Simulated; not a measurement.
# NiO2 (P-3m1): further runs

One crystal, NiO2, is run at these levels: PBEsol; tasks: relaxation of cell and atoms.

Everything below comes from runs of the program. Logs are shortened: lines on timing, memory, paths and dates and some standing lists are left out, and cuts for length are marked.

## 1. The structure

Symmetry: P-3m1, No. 164, trigonal system. The conventional cell has a = 2.799 Å, b = 2.799 Å, c = 4.618 Å, α = 90.00°, β = 90.00°, γ = 120.00°. Ni (site symmetry -3m) has 6 O at 1.88 Å as nearest neighbours. O (site symmetry 3m) has 3 Ni at 1.88 Å as nearest neighbours.

The cell comes from a database or a generator and needn't be the stable form of this composition.

## 2. Relaxation of cell and atoms, PBEsol, collinear spin, ferromagnetic start, target pressure 5 GPa, at which the enthalpy is minimised

Contents of input.yaml:

```yaml
crystal:
  lattice:
    - [2.798781865, 0.0, 0.0]
    - [-1.3993909325, 2.4238161948, 0.0]
    - [0.0, 0.0, 4.618273]
  atoms:
    - { symbol: Ni, position: [0.0, 0.0, 0.5], spin: 1.0 }
    - { symbol: O, position: [0.3333333333, 0.6666666667, 0.293961] }
    - { symbol: O, position: [0.6666666667, 0.3333333333, 0.706039] }
hamiltonian:
  xc: pbesol
  pseudopotentials: { kind: paw }
magnetization:
  spin_polarized: true
kpoints:
  mp_grid: { grid: [11, 11, 6] }
scf:
  occupations: { method: fermi_dirac, width: 0.05 }
output:
  forces: true
  stress: true
  eigenvalues: true
relax:
  f_tol: 0.01
  max_steps: 40
  cell: { stress_tol: 0.05, p_target: 5.0 }
```

Potentials or basis: built-in PAW.

Command:

```bash
> dft run input.yaml --threads 2 --pin off --max-ram 5632MiB --backend cpu --events-out ev --progress --plain --runs-dir out
```

What it wrote:

```text
Warning: RAYON_NUM_THREADS=2 ignored (pool sized by the plan → 2); use --threads N
Engine: dft, x86_64-unknown-linux-gnu
Pseudopotentials: kind: paw
Pseudopotential: Ni, paw, valence charge 18, recommended cutoff 420 eV (normal), Ni.paw
Pseudopotential: O, paw, valence charge 6, recommended cutoff 420 eV (normal), O.paw
Functional definition: PBEsol
  exchange = pbesol_x
  correlation = pbesol_c
Crystal: 3 atoms, lattice volume = 31.329 Å³
Basis set: ecut = 420 eV, 603 PW (Γ), exchange–correlation on 40×40×64 points (8 copies of the dense FFT grid, shifted against one another)
Bands: 20, of which v1, the nominal top of the filled ones, is band 15 counted from 1 (14 counted from 0)
Symmetry: 12 space group operations
Space group: P-3m1 (ITA 164), of the structure as read, at distance tolerance 3.2e-5 Å
Magnetic group: BNS 164.85 (UNI 1315), of the structure as read, at distance tolerance 3.2e-5 Å
k-points: 84 of 726
Non-local potential: Ni, projectors of the file, l = 0: 3, l = 1: 2, l = 2: 3, l = 3: 1
Non-local potential: O, projectors of the file, l = 0: 2, l = 1: 2, l = 2: 1
PAW form: soft (Blöchl's): semilocal exchange-correlation on the pseudo side does not see the compensation charge
PAW frozen core: Ni, regenerated for the run's functional, and the local potential with it (the file was generated under x = pbe(κ = 0.804, μ = 0.2195149727645171), c = pbe(β = 0.06672455060314922))
PAW frozen core: O, regenerated for the run's functional, and the local potential with it (the file was generated under x = pbe(κ = 0.804, μ = 0.2195149727645171), c = pbe(β = 0.06672455060314922))
PAW one-centre angular grid: Ni, 590 points (default); XC on 64 Gauss nodes
PAW one-centre angular grid: O, 110 points (default); XC on 64 Gauss nodes
Initial density: superposition of atomic densities (chi_scale 0.1, normalization cell, long waves kept (reshape's long-wave potential 0.19 eV rms))
Starting moments: Σ|m| = 1 μB on 1 of 3 sites
Initial wavefunctions: pseudopotential atomic-orbital guess
Functional: x = pbesol(κ = 0.804, μ = 0.12345679012345678), c = pbesol(β = 0.046)
SCF iter   1: F=—  HF=-6922.379299 eV  |F-HF|=—  |Δ(HF+E_count)|=         —  Δρ=1.37e-1 (↑6.25e-2 ↓1.37e-1)  dr2=8.53e0  dr2_m=8.54e-1  M=0.020 μB ∫|m|=0.617 μB  β_m=0.30  ethr=3.10e-3  ⟨swp⟩=5.6  Hψ=14488  notcnv=0
Mixer restart at iter 1: flushing history
preconditioner: auto → none  [insulator: Δε(μ)=0.149 eV  Ē_g=14.184 eV  σ=0.050 eV  W_gap=0.63  n_scr=8 (ndim 8)  ℏωp=31.1 eV  f_vac=0.147  D(μ)=0.25/eV (n_scr^D=0)  ε∞_Penn≈5.8]
SCF iter   2: F=—  HF=-6924.472491 eV  |F-HF|=—  |Δ(HF+E_count)|=    2.09e0  Δρ=1.14e-1 (↑1.14e-1 ↓5.63e-2)  dr2=3.63e0  dr2_m=6.12e-1  M=0.027 μB ∫|m|=0.461 μB  β_m=0.26  ethr=3.10e-3  ⟨swp⟩=3.9  Hψ=9028  notcnv=0  defer=68
SCF iter   3: F=—  HF=-6923.242680 eV  |F-HF|=—  |Δ(HF+E_count)|=    1.23e0  Δρ=5.37e-2 (↑4.28e-2 ↓5.37e-2)  dr2=3.00e-1  dr2_m=4.43e-1  M=0.005 μB ∫|m|=0.469 μB  β_m=0.22  ethr=3.10e-3  ⟨swp⟩=3.0  Hψ=7291  notcnv=0  defer=43
SCF iter   4: F=—  HF=-6923.712036 eV  |F-HF|=—  |Δ(HF+E_count)|=         —  Δρ=4.11e-2 (↑3.97e-2 ↓4.11e-2)  dr2=7.32e-2  dr2_m=4.04e-1  M=0.000 μB ∫|m|=0.127 μB  β_m=0.49  ethr=1.00e-3  ⟨swp⟩=2.0  Hψ=5208  notcnv=0  defer=42
Mixer restart at iter 4: flushing history
SCF iter   5: F=—  HF=-6923.794126 eV  |F-HF|=—  |Δ(HF+E_count)|=   8.21e-2  Δρ=2.59e-2 (↑2.59e-2 ↓1.95e-2)  dr2=1.43e-2  dr2_m=1.32e-1  M=0.000 μB ∫|m|=0.085 μB  β_m=0.75  ethr=2.44e-4  ⟨swp⟩=2.6  Hψ=5544  notcnv=0  defer=36
SCF iter   6: F=—  HF=-6923.913624 eV  |F-HF|=—  |Δ(HF+E_count)|=   1.19e-1  Δρ=3.38e-2 (↑2.59e-2 ↓3.38e-2)  dr2=8.51e-1  dr2_m=4.61e-3  M=-0.000 μB ∫|m|=0.027 μB  β_m=0.47  ethr=4.76e-5  ⟨swp⟩=3.1  Hψ=8305  notcnv=0  defer=21  recentre
SCF iter   7: F=—  HF=-6923.824755 eV  |F-HF|=—  |Δ(HF+E_count)|=   8.89e-2  Δρ=3.52e-3 (↑3.52e-3 ↓1.78e-3)  dr2=1.11e-3  dr2_m=1.75e-3  M=-0.000 μB ∫|m|=0.024 μB  β_m=0.58  ethr=4.76e-5  ⟨swp⟩=3.1  Hψ=8297  notcnv=0  defer=20
SCF iter   8: F=—  HF=-6923.825010 eV  |F-HF|=—  |Δ(HF+E_count)|=   2.56e-4  Δρ=1.33e-3 (↑4.62e-4 ↓1.33e-3)  dr2=3.52e-4  dr2_m=1.22e-4  M=-0.000 μB ∫|m|=0.009 μB  β_m=0.72  ethr=3.71e-6  ⟨swp⟩=1.7  Hψ=4834  notcnv=0  defer=20
SCF iter   9: F=—  HF=-6923.824988 eV  |F-HF|=—  |Δ(HF+E_count)|=   2.29e-5  Δρ=1.43e-4 (↑1.21e-4 ↓1.43e-4)  dr2=1.34e-6  dr2_m=4.18e-6  M=-0.000 μB ∫|m|=0.002 μB  β_m=0.76  ethr=1.17e-6  ⟨swp⟩=1.8  Hψ=4243  notcnv=0  defer=20
[... 173 lines left out ...]
SCF iter   2: F=—  HF=-6923.791204 eV  |F-HF|=—  |Δ(HF+E_count)|=   2.53e-6  Δρ=8.77e-6 (↑8.77e-6 ↓8.42e-6)  dr2=5.51e-8  dr2_m=9.39e-12  M=-0.000 μB ∫|m|=0.000 μB  β_m=0.30  ethr=1.20e-10  ⟨swp⟩=2.6  Hψ=6255  notcnv=0
SCF iter   3: F=—  HF=-6923.791204 eV  |F-HF|=—  |Δ(HF+E_count)|=   6.22e-9  Δρ=4.27e-6 (↑4.20e-6 ↓4.27e-6)  dr2=2.86e-9  dr2_m=9.89e-12  M=-0.000 μB ∫|m|=0.000 μB  β_m=0.41  ethr=1.20e-10  ⟨swp⟩=2.3  Hψ=5010  notcnv=0
SCF iter   4: F=—  HF=-6923.791204 eV  |F-HF|=—  |Δ(HF+E_count)|=   6.84e-9  Δρ=1.57e-6 (↑1.57e-6 ↓1.42e-6)  dr2=1.46e-9  dr2_m=3.21e-12  M=-0.000 μB ∫|m|=0.000 μB  β_m=0.39  ethr=9.53e-12  ⟨swp⟩=2.5  Hψ=5082  notcnv=0
SCF iter   5: F=—  HF=-6923.791204 eV  |F-HF|=—  |Δ(HF+E_count)|=   1.34e-9  Δρ=6.01e-7 (↑6.01e-7 ↓4.88e-7)  dr2=2.61e-10  dr2_m=1.38e-12  M=-0.000 μB ∫|m|=0.000 μB  β_m=0.70  ethr=4.87e-12  ⟨swp⟩=2.5  Hψ=4789  notcnv=0
SCF iter   6: F=—  HF=-6923.791204 eV  |F-HF|=—  |Δ(HF+E_count)|=  8.59e-10  Δρ=2.44e-7 (↑2.44e-7 ↓2.20e-7)  dr2=4.12e-11  dr2_m=3.77e-14  M=-0.000 μB ∫|m|=0.000 μB  β_m=0.85  ethr=1.00e-12  ⟨swp⟩=2.3  Hψ=5300  notcnv=0
SCF iter   7: F=—  HF=-6923.791204 eV  |F-HF|=—  |Δ(HF+E_count)|=  5.46e-11  Δρ=5.88e-8 (↑5.88e-8 ↓5.63e-8)  dr2=3.32e-12  dr2_m=5.54e-16  M=-0.000 μB ∫|m|=0.000 μB  β_m=0.80  ethr=1.00e-12  ⟨swp⟩=1.2  Hψ=3542  notcnv=0
SCF iter   8: F=-6923.791204 eV  HF=-6923.791204 eV  |F-HF|=0.00e0  |Δ(HF+E_count)|=  3.64e-12  Δρ=5.88e-8 (↑5.52e-8 ↓5.88e-8)  dr2=2.48e-12  dr2_m=8.95e-16  M=-0.000 μB ∫|m|=0.000 μB  ethr=1.00e-12  ⟨swp⟩=4.0  Hψ=13571  notcnv=0
the starting moments were not kept: the SCF closed with an absolute magnetisation of 2.4e-8 μB, where they sum to 1 μB in size (1 site). That is at most 0.1 of that sum. Measured as dr2_m measures the in/out step, that magnetisation stands 5.0e-16 eV from none, at or under the dr2_threshold of 3.0e-11 eV: it is no larger than a step whose dr2_m would equal this threshold.
SCF 12 converged in 8 iterations: F = -6923.791204 eV  dr2 = 2.48e-12
relax step  12: F+E_penalty+E_count = -6923.79120413 eV  Δ(F+E_penalty+E_count) = +2.777e-4 eV  max|allowed force component| = 2.731e-4 eV/Å  Δτ_max = 0.0000 Å  P = +4.988 GPa  Ω = 27.320 Å³  stress off target by 2.34e-2 GPa  SCF on the basis re-selected at this cell (its energy is not comparable with the rows above)  (8 SCF iters)
basis re-selected at this cell: Δ(F+E_penalty+E_count) = +2.777e-4 eV, ΔP = -0.006 GPa vs the last step (what re-selecting the basis moved, of the pressure what is left beyond the Pulay correction that the steps carried, after the strain that the cell walked since its last selection, with what the two solves' SCF thresholds leave and, on support functions, any second-order correction that the steps lacked; it is no measure of the basis error at this ecutwfc). This SCF's stress stands 2.34e-2 GPa from its target on what of the cell is left free (relax.cell.stress_tol is 5.00e-2 GPa) and its largest allowed force component is 2.73e-4 eV/Å (relax.f_tol is 1.00e-2 eV/Å): within both
SCF converged after 8 iterations
Magnetization: -0.0000 μB (15.0000 up, 15.0000 down)
Absolute magnetization: 0.0000 μB (∫|ρ↑−ρ↓|, with the PAW one-centre terms)
Spin contamination: 0.0000 ħ² per cell (⟨S²⟩ above its minimum at these occupations)
Per-site moments (μB) at R_I (Å): [(-1.0655357390083471e-8, 0.7638766269992013), (5.716432198996111e-9, 0.7638766269992013), (5.716432161833921e-9, 0.7638766269992014)]
Free energy (F): -6923.791204 eV
Harris-Foulkes:  -6923.791204 eV  (|F-HF|=0.00e0)
Internal energy: -6923.791174 eV  (E = F + TS)
E sigma→0 (E₀):  -6923.791189 eV
Entropy (-TS):   -0.000030 eV (-0.010 meV/atom)
Fermi energy:    10.025043 eV
--- Per-component energies (eV) ---
  E_band       = -440.994340
  E_kinetic    = 625.145953
  E_local      = -5352.682277  (includes V_loc(G=0)·N_el)
  E_nonlocal   = 723.595556
  E_hartree    = 2215.822864
  E_xc         = -229.527048
  E_vxc        = -295.450499  (∫ρ·V_xc dr)
  E_paw        = -1887.675788  (= ΣΔE_a)
  E_vpaw       = -573.253817  (= ΣTr[D̂ρ^β])
  E_aug_tail   = 0.004915  (compensation charges beyond the density's cutoff)
  E_ewald      = -3018.743213
  E_core_change = 0.267865  (= ΣΔE_core)
  E_smearing   = -0.000030  (= −TS)
  E_closure    = -0.000000  (closes the sum)
  Σ components = -6923.791204   (vs F -6923.791204, Δ=0.00e0)
--- Forces (eV/Å), atoms counted from 1 ---
  atom   1  Ni     0.00000000     0.00000000     0.00000000
  atom   2  O      0.00000000    -0.00000000     0.00027312
  atom   3  O      0.00000000     0.00000000    -0.00027312
  max |Σ_I F_I| component: 0.00e0 eV/Å
--- Stress (GPa, compression-positive) ---
        4.993054       0.000000       0.000000
        0.000000       4.993054       0.000000
        0.000000       0.000000       4.976576
  P = ⅓ Tr σ = 4.9876 GPa (49.876 kbar)
--- Band table (eV; the first three rows and the last of 168) ---
  k-point 0 ↑: bands = ["-94.5050", "-55.0872", "-55.0872", "-54.8112", "-10.5819", "-7.6004", "3.0201", "3.6470", "3.6470", "7.2698", "7.2698", "8.3434", "8.3434", "9.0273", "9.1699", "11.7180", "11.7180", "17.6774", "20.5098", "26.9994"]
  k-point 1 ↑: bands = ["-94.5050", "-55.0871", "-55.0871", "-54.8112", "-10.5073", "-7.7390", "3.3025", "3.6563", "3.6563", "7.2668", "7.2668", "8.3094", "8.3094", "8.4212", "9.4007", "11.7547", "11.7547", "18.0811", "20.5557", "26.7295"]
  k-point 2 ↑: bands = ["-94.5050", "-55.0871", "-55.0871", "-54.8113", "-10.3356", "-8.0334", "3.6747", "3.6747", "3.9921", "7.2609", "7.2609", "7.4752", "8.2403", "8.2403", "9.4956", "11.8259", "11.8259", "19.0296", "20.5059", "26.2468"]
  k-point 83 ↓: bands = ["-94.4988", "-55.1337", "-55.1222", "-54.8017", "-8.2412", "-8.2158", "3.1713", "3.3838", "4.5619", "5.6504", "5.9714", "6.4562", "7.6416", "8.4671", "8.6200", "11.3142", "11.3158", "22.8897", "24.5195", "25.2625"]
--- Relaxed structure (9 steps of the walk, 9 accepted, 3 SCFs on fresh bases) ---
  F+E_penalty+E_count = -6923.79120413 eV   max|allowed force component| = 2.731e-4 eV/Å   (the final SCF, on the basis selected at the relaxed cell)
  cell:  # Å, volume = 27.3202 Å³
    - [2.771748851834926, 0.0, -5.015584007876471e-33]
    - [-1.385874425917463, 2.4004049185993956, -1.5761312042930634e-34]
    - [-8.276220627335915e-33, -5.0785899304106744e-33, 4.106251631746983]
  atoms:
    - { symbol: Ni, position: [-7.45735010782714e-35, -9.490886014482865e-35, 0.49999999999999994] }
    - { symbol: O, position: [0.3333333333333333, 0.6666666666666666, 0.2730607220838579] }
    - { symbol: O, position: [0.6666666666666666, 0.3333333333333333, 0.7269392779161421] }
```

It took 34 s on 2 threads of AMD EPYC 7R43 (Zen 3), shared host; peak memory 0.44 GiB.

What came out:

| Property | Result |
| --- | --- |
| Free energy | -6923.7912 eV |
| Relaxed volume | 9.11 Å³/atom |
| Relaxed cell | a = 2.772 Å, b = 2.772 Å, c = 4.106 Å, α = 90.00°, β = 90.00°, γ = 120.00° |
| Space group after relaxing (to 0.05 Å) | P-3m1 (No. 164) |
| Energy change on relaxing (the enthalpy is what falls) | +11.3 meV/atom |
| Ionic steps | 12 |
| Pressure after relaxing | 5.0 GPa |
| Band gap on the k mesh | 0.71 eV, indirect (least direct gap 0.98 eV) |
| Net moment | 0.00 μB per cell |
| Absolute moment | 0.00 μB per cell |

Step by step:
```
step  energy change (eV)  largest force (eV/Å)  volume (Å³)
   1              0.0000                0.4750        31.33
   2             -0.0081                0.2732        29.34
   3              0.0163                0.0204        27.57
   4              0.0130                0.0111        27.68
   5              0.0125                0.0230        27.70
   6              0.0134                0.0011        27.66
   7              0.0242                0.0021        27.66
   8              0.0312                0.0011        27.34
   9              0.0307                0.0003        27.36
  10              0.0325                0.0005        27.36
  11              0.0335                0.0002        27.32
  12              0.0338                0.0003        27.32
```

Final structure:
```
Ni O
1.0
     2.77175    0.00000    0.00000
    -1.38587    2.40040    0.00000
     0.00000    0.00000    4.10625
Ni O
1 2
Direct
  0.00000 0.00000 0.50000
  0.33333 0.66667 0.27306
  0.66667 0.33333 0.72694
```

Caveat: odd divisions of the mesh miss points on the zone boundary, where band edges often lie, so the gap on the mesh can be too wide; the plane-wave basis is chosen anew once the cell has moved, so the energies of steps on either side of that aren't comparable; the pressure holds a Pulay correction of +1.1 GPa for the finite cutoff; the PAW data sets come from PBE, with cores solved anew for the run's functional, which leaves a small shift of forces and pressure; the starting moments weren't kept.

## 3. Relaxation of cell and atoms, PBEsol, collinear spin, ferromagnetic start, target pressure 10 GPa, at which the enthalpy is minimised

Edit input.yaml of step 2 so:

```diff
@@ -25,2 +25,2 @@
   max_steps: 40
-  cell: { stress_tol: 0.05, p_target: 5.0 }
+  cell: { stress_tol: 0.05, p_target: 10.0 }
```

Potentials or basis: built-in PAW.

Command:

```bash
> dft run input.yaml --threads 2 --pin off --max-ram 5632MiB --backend cpu --events-out ev --progress --plain --runs-dir out
```

Run time: 32 s. Hardware: 2 threads of AMD EPYC 7R43 (Zen 3), shared host; peak memory 0.44 GiB.

It converged, with:

| Item | Value |
| --- | --- |
| Free energy | -6923.7257 eV |
| Relaxed volume | 8.62 Å³/atom |
| Relaxed cell | a = 2.760 Å, b = 2.760 Å, c = 3.921 Å, α = 90.00°, β = 90.00°, γ = 120.00° |
| Space group after relaxing (to 0.05 Å) | P-3m1 (No. 164) |
| Energy change on relaxing (the enthalpy is what falls) | +33.1 meV/atom |
| Ionic steps | 12 |
| Pressure after relaxing | 10.0 GPa |
| Band gap on the k mesh | 0.63 eV, indirect (least direct gap 0.89 eV) |
| Net moment | 0.00 μB per cell |
| Absolute moment | 0.00 μB per cell |

The path:
| step | energy change (eV) | largest force (eV/Å) | volume (Å³) |
| --- | --- | --- | --- |
| 1 | 0.0000 | 0.4750 | 31.33 |
| 2 | -0.0044 | 0.2573 | 29.07 |
| 3 | 0.0343 | 0.0890 | 27.20 |
| 4 | 0.0904 | 0.0318 | 25.83 |
| 5 | 0.0750 | 0.0029 | 26.07 |
| 6 | 0.0738 | 0.0001 | 26.09 |
| 7 | 0.0863 | 0.0013 | 26.09 |
| 8 | 0.0977 | 0.0036 | 25.87 |
| 9 | 0.0968 | 0.0000 | 25.89 |
| 10 | 0.0982 | 0.0001 | 25.89 |
| 11 | 0.0992 | 0.0008 | 25.87 |
| 12 | 0.0993 | 0.0007 | 25.87 |

Final structure:
```
Ni O
1.0
     2.76045    0.00000    0.00000
    -1.38023    2.39062    0.00000
     0.00000    0.00000    3.92060
Ni O
1 2
Direct
  0.00000 0.00000 0.50000
  0.33333 0.66667 0.26280
  0.66667 0.33333 0.73720
```

Levels at points of the mesh, in eV from the valence-band top:
Spin up:
```
            k point  band 11  band 12  band 13  band 14  band 15  band 16  band 17  band 18  band 19  band 20
 (0.00, 0.00, 0.00)    -2.47    -1.37    -1.37    -0.72    -0.30     1.98     1.98     8.24    10.77    18.46
(0.00, 0.00, -0.50)    -2.49    -2.49    -1.60    -1.60    -0.15     2.21     2.21    10.57    10.61    17.65
```
Spin down:
```tsv
k point	band 13	band 14	band 15	band 16	band 17	band 18
(0.00, 0.00, 0.00)	-1.37	-0.72	-0.30	1.98	1.98	8.24
(0.00, 0.00, -0.50)	-1.60	-1.60	-0.15	2.21	2.21	10.57
```

Caveat: the volume moved by over 15 %; odd divisions of the mesh miss points on the zone boundary, where band edges often lie, so the gap on the mesh can be too wide; the plane-wave basis is chosen anew once the cell has moved, so the energies of steps on either side of that aren't comparable; the pressure holds a Pulay correction of +1.2 GPa for the finite cutoff; the PAW data sets come from PBE, with cores solved anew for the run's functional, which leaves a small shift of forces and pressure; the starting moments weren't kept.
